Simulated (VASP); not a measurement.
Crystal: HfPbO3.

```xyz
5
Lattice="4.1656 0.0000 0.0000 0.0000 4.1656 0.0000 0.0000 0.0000 4.1656" Properties=species:S:1:pos:R:3 pbc="T T T"
Hf    2.0828    2.0828    2.0828
Pb    0.0000    0.0000    0.0000
O     0.0000    2.0828    2.0828
O     2.0828    0.0000    2.0828
O     2.0828    2.0828    0.0000
```

The cell comes from a database or a generator and needn't be the stable form of this composition.

* Program: VASP 6.6.1
* Task: relaxation of cell and atoms
* Functional: PBEsol
* Potentials or basis: VASP PAW PBE potentials, release 64 (Hf_pv, Pb_d, O)
* Cutoff: 600 eV
* k mesh: 8 × 8 × 8
* Occupations: gaussian, width 0.02 eV
* Spin: no spin polarisation

At the start: pressure -7.1 GPa; volume 14.46 Å³/atom.

Where does the relaxation end?

Over 3 steps the energy falls by 14.1 meV/atom and the volume is 13.85 Å³/atom (-4.2 %); space group Pm-3m (No. 221, to 0.05 Å).

Step by step:
| step | energy change (eV) | largest force (eV/Å) | pressure (GPa) | volume (Å³) |
| --- | --- | --- | --- | --- |
| 1 | 0.0000 | 0.0000 | -7.11 | 72.28 |
| 2 | 0.0356 | 0.0000 | 10.36 | 65.78 |
| 3 | -0.0706 | 0.0000 | -0.05 | 69.25 |

Final structure:
```
Hf Pb O
1.0
     4.10659    0.00000    0.00000
     0.00000    4.10659    0.00000
     0.00000    0.00000    4.10659
Hf Pb O
1 1 3
Direct
  0.50000 0.50000 0.50000
  0.00000 0.00000 0.00000
  0.00000 0.50000 0.50000
  0.50000 0.00000 0.50000
  0.50000 0.50000 0.00000
```

Caveat: the PAW data sets were made with another functional, which shifts forces and pressure a little.

Time and hardware: the PBEsol cell relaxation behind this (5 atoms in its input) needed 2.8 min of wall time on one MPI rank of Intel Xeon Platinum 8259CL (Skylake/Cascade Lake). Command: `mpirun -np 1 vasp_std > vasp.out`. The host was shared with other jobs, which can slow a run.
